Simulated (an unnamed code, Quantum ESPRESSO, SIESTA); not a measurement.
TiSeS: 4 runs at one level of theory

```
Se Ti S
1.0
     3.48827    0.00000    0.00000
    -1.74413    3.02093    0.00000
     0.00000    0.00000    6.18189
Se Ti S
1 1 1
Cartesian
  1.7441 1.0070 1.5035
  0.0000 2.0140 6.0952
  0.0000 0.0000 4.7651
```

The cell comes from a database or a generator and needn't be the stable form of this composition.

Alike in all runs: task band structure; functional PBEsol; k mesh 9 × 9 × 5; occupations fermi-dirac, width 0.05 eV; no spin polarisation; no spin-orbit coupling. Pressure is positive in compression and, in plane waves, holds the error of the finite cutoff, which the unnamed code's Pulay term estimates and takes out.

```json
{"program and potentials": "Quantum ESPRESSO, GBRV 1.5 PBEsol", "plane-wave cutoff (eV)": "612", "notes": "8 valence electrons an atom on average", "pressure (GPa)": "-2.79", "largest force (eV/Å)": "0.160"}
{"program and potentials": "unnamed code, PAW datasets made for the crystal", "plane-wave cutoff (eV)": "320", "notes": "11.33 valence electrons an atom on average", "pressure (GPa)": "-2.76", "largest force (eV/Å)": "0.153"}
{"program and potentials": "unnamed code, all-electron LAPW, scalar-relativistic", "plane-wave cutoff (eV)": "-", "notes": "-", "pressure (GPa)": "-2.75", "largest force (eV/Å)": "0.153"}
{"program and potentials": "SIESTA, files PseudoDojo sr-pbesol-0.4.1-standard, DZP (energy shift 0.003 Ry; two zetas on semicore shells)", "plane-wave cutoff (eV)": "-", "notes": "atomic basis; 11.33 valence electrons an atom on average", "pressure (GPa)": "-1.49", "largest force (eV/Å)": "0.451"}
```

Force on atom 2 (Ti), eV/Å:

```
                                                                                      program and potentials      x      y       z
                                                                           Quantum ESPRESSO, GBRV 1.5 PBEsol  0.000  0.000  -0.160
                                                                  unnamed, PAW datasets made for the crystal  0.000  0.000  -0.153
                                                             unnamed, all-electron LAPW, scalar-relativistic  0.000  0.000  -0.153
SIESTA, files PseudoDojo sr-pbesol-0.4.1-standard, DZP (energy shift 0.003 Ry; two zetas on semicore shells)  0.000  0.000  -0.392
```

The pressure spans -2.79 (Quantum ESPRESSO, GBRV 1.5 PBEsol) to -1.49 GPa (SIESTA, files PseudoDojo sr-pbesol-0.4.1-standard, DZP (energy shift 0.003 Ry; two zetas on semicore shells)), with all-electron results at -2.75. Rows in atomic bases carry the error of their basis and grid, which can be large.

Differences between rows come from potentials, basis sets and numerical settings, since the functional is the same but for its coding. Runs on potential files found faulty are left out.

Wall time of the runs with 3 atoms in the input: PBEsol band structure in the unnamed code (2 runs), 38 to 55 s each on 2 threads of Arm Neoverse N1. Each time covers all that its run computed. The hosts were shared, and the unnamed code was a development build. Quantum ESPRESSO was version 7.5.
